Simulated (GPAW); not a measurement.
Crystal: AgI.

```
I Ag
1.0
     3.85500    0.00000    0.00000
     0.00000    3.85500    0.00000
     0.00000    0.00000    3.85500
I Ag
1 1
Direct
  0.50000 0.50000 0.50000
  0.00000 0.00000 0.00000
```

Measurements of this composition are mostly on another form, of space group No. 229.

Base run:

* Program: GPAW 26.7.0
* Functional: PBE
* Potentials or basis: GPAW PAW data sets (gpaw-data 1.2.1)
* Cutoff: 600 eV
* Basis: pw
* k mesh: 7 × 7 × 7
* Occupations: gaussian, width 0.05 eV
* Spin: no spin polarisation

Its results: band gap on the k mesh none (metal or under the smearing width); pressure 0.1 GPa.

**Question.** The run is repeated on the same cell with these changes: functional from PBE to RPBE; potentials or basis from GPAW PAW data sets (gpaw-data 1.2.1) to the program's PAW data sets (release 1.2.1) made for this functional. What comes out?

**Answer.** Band gap on the k mesh 0.16 eV, indirect (least direct gap 1.05 eV); pressure 2.3 GPa.

Caveats: spin-orbit coupling is left out, which moves the levels of the heavy elements (some runs); an odd mesh through Γ misses points on the zone boundary, where band edges often lie (some runs).

Wall-clock times with 2 atoms in the input: RPBE single point, 16 s; PBE single point, 17 s. They ran on one thread of Arm Neoverse V1. Each time covers all that its run computed. The hosts were shared with other jobs.
